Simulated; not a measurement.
**YTl under strain**

Computed with DFT PBEsol, scalar-relativistic, plane waves, PAW. (420 eV cutoff, 14×14×14 k-mesh, Gaussian smearing of 0.10 eV, no spin polarisation)

Starting point, cell and atoms relaxed:

```
Y Tl
1.0
     3.73583    0.00000    0.00000
     0.00000    3.73583    0.00000
     0.00000    0.00000    3.73583
Y Tl
1 1
Cartesian
  1.8679 1.8679 1.8679
  0.0000 0.0000 0.0000
```

Deformation: all cell vectors scaled alike, the atoms relaxed, all within the symmetry that the strain leaves. Energies are extrapolated to zero smearing.

Spin–orbit coupling is left out, which can shift energies with elements as heavy as these.

**Question.** Give the structure at -6.0 %.

**Answer.**
```
Y Tl
1.0
     3.51168    0.00000    0.00000
     0.00000    3.51168    0.00000
     0.00000    0.00000    3.51168
Y Tl
1 1
Direct
  0.50000 0.50000 0.50000
  0.00000 0.00000 0.00000
```
Space group Pm-3m (221), 205.6 meV/atom over the relaxed crystal.

Time and hardware: 7 of the runs behind this (PBEsol single point; inputs of 2 atoms) took 3 to 6.3 s of wall time each (median 4.2 s), on one thread of Arm Neoverse V1 or Arm Neoverse V2. The hosts were shared, so the times are rough. The program was a development build.
